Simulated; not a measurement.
Crystal: BaTiO3.

```
Ba Ti O
1.0
     4.00600    0.00000    0.00000
     0.00000    4.00600    0.00000
     0.00000    0.00000    4.00600
Ba Ti O
1 1 3
Cartesian
  2.0030 2.0030 2.0030
  0.0000 0.0000 0.0000
  0.0000 0.0000 2.0030
  0.0000 2.0030 0.0000
  2.0030 0.0000 0.0000
```

Program: an electronic-structure code. Alike in all runs: task band structure; potentials or basis all-electron LAPW, scalar-relativistic; no spin polarisation; cell as given; k mesh 7 × 7 × 7; smearing fermi-dirac 0.05 eV; basis error allowed 0.002 eV/atom.

Q: Order these runs on this cell by their pressure, lowest first.
A. level r2SCAN; cutoff (eV) 358
B. level PBEsol; cutoff (eV) 358
C. level LDA; cutoff (eV) 357

A: C (-9.3 GPa), B (-4.6 GPa), A (-1.6 GPa).

Runs at the PBE level aren't shown here.

Run times: 3 timed runs behind this (inputs of 5 atoms) took 20 to 23 s of wall time each, on 4 threads of Arm Neoverse N1. The hosts were shared, so the times are rough. The program was a development build.
